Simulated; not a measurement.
What DFT gives for RbNbO$_{3}$

```
Rb Nb O
1.0
    -3.96316    0.00000    0.00000
     0.00000   -2.89046    2.91114
     0.00000    2.89046    2.91114
Rb Nb O
1 1 3
Direct
  0.00000 0.00000 0.00000
  0.50000 0.52060 0.52060
  0.00000 0.46440 0.46440
  0.50000 0.96320 0.49060
  0.50000 0.49060 0.96320
```

Single point with r2SCAN, no spin polarisation. Cutoff 500 eV, PAW datasets, 7×6×6 Γ-centred k mesh, fermi-dirac filling (width 0.028 eV).

Task: Which element gives electrons and which takes them?

Result: Bader charges in e: Rb +0.83, Nb +2.81, O -1.25 to -1.19. In the mean Nb gives up most and O takes most.

Task: What is the band gap?

Result: The gap is 2.89 eV, indirect (the least direct gap found is 3.72 eV).

Task: What do density and ELF say about some of the short contacts?

Result: Nb–O at 1.82 Å: least valence density 1.32 e/Å³ and ELF 0.32 there. Rb–O at 2.70 Å: least valence density 0.16 e/Å³ and ELF 0.05 there, a closed-shell (ionic or weak) contact. These are pseudo-fields; inside the PAW spheres they differ from the all-electron ones.

Task: Where is the largest force?

Result: The largest is on Nb2: 0.99 eV/Å, components (0.00, 0.00, -0.99). It makes 131° with the line to a nearest neighbour, O4 at 1.82 Å.

Task: Which orbitals make up the band edges?

Result: Within 0.7 eV of the edges, the states project mainly on O p (96 %) below the gap and on Nb d (79 %) and O p (17 %) above it.

Task: What is the formation energy?

Result: -2.69 eV an atom against the elements' usual phases (free molecules for gases, crystals otherwise, with no correction for O₂ or N₂), so it is bound against them; other compounds may still compete. Relaxing would lower it.

Task: What does the stress say?

Result: The pressure is 6.3 GPa (compression positive), so with the atoms held at these fractions the cell would first expand; the forces are large, so a full relaxation may end otherwise. The principal stresses 2.7, 7.6, 8.6 GPa differ, so its shape would change too.

Origin: a database entry at a rescaled volume.

The run behind this (5 atoms in its input) needed 46 s of wall time on one thread (processor not recorded). The program was a development build.
